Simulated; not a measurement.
The system is HgS.

```xyz
2
Lattice="0.0000 2.7908 2.7908 2.7908 0.0000 2.7908 2.7908 2.7908 0.0000" Properties=species:S:1:pos:R:3 pbc="T T T"
Hg    0.0000    0.0000    0.0000
S     2.7908    2.7908    2.7908
```

Measurements of this composition are mostly on another form, of space group No. 152.

Base run:

- Program: an electronic-structure code
- Functional: revPBE
- Potentials or basis: all-electron LAPW, scalar-relativistic
- Cutoff: 202 eV (chosen from the basis error)
- Basis error allowed: 0.001 eV/atom
- k mesh: 8 × 8 × 8
- Occupations: fermi-dirac, width 0.05 eV
- Spin: no spin polarisation

Its results: pressure 1.2 GPa.

Task: The run is repeated on the same cell with these changes: functional from revPBE to LDA. What comes out?

Result: Pressure -7.1 GPa.

LDA binds more tightly than revPBE, so the same cell stands under less pressure.

Wall times with 2 atoms in the input: LDA band structure, 7.9 s; revPBE band structure, 8.1 s. They ran on one thread of Arm Neoverse V2. The times give a sense of scale, and aren't a controlled comparison. The hosts were shared with other jobs. The program was a development build.
